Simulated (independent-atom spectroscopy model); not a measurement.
K₃AlH₆: neutron scattering length density

Material: K₃AlH₆, density 1.639 g/cm³ (from a DFT-relaxed cell). Calculated from tabulated bound coherent scattering lengths (real part) and cross sections, with absorption scaled as 1/v; nuclear scattering only.

Input settings:

```yaml
task: "neutron"
elements: ["K", "Al", "H"]
counts: [3, 1, 6]
density: 1.639   # g/cm^3
wavelength: 1.798   # A
hydrogen: "natural"
```

Wavelength 1.798 Å, hydrogen as the natural mixture.

| Item | Value |
| --- | --- |
| Scattering length density | -0.524 × 10⁻⁶ Å⁻² |
| Critical q | none (negative SLD) |
| Absorption coefficient | 0.0560 cm⁻¹ |
| Incoherent coefficient | 3.17 cm⁻¹ |
| N × coherent cross section (no crystal structure) | 0.112 cm⁻¹ |
| 1/e length, absorption and incoherent | 3.10 mm |
| X-ray scattering length density at Cu Kα (rₑNΣf₁, Henke) | 14.3 × 10⁻⁶ Å⁻² |
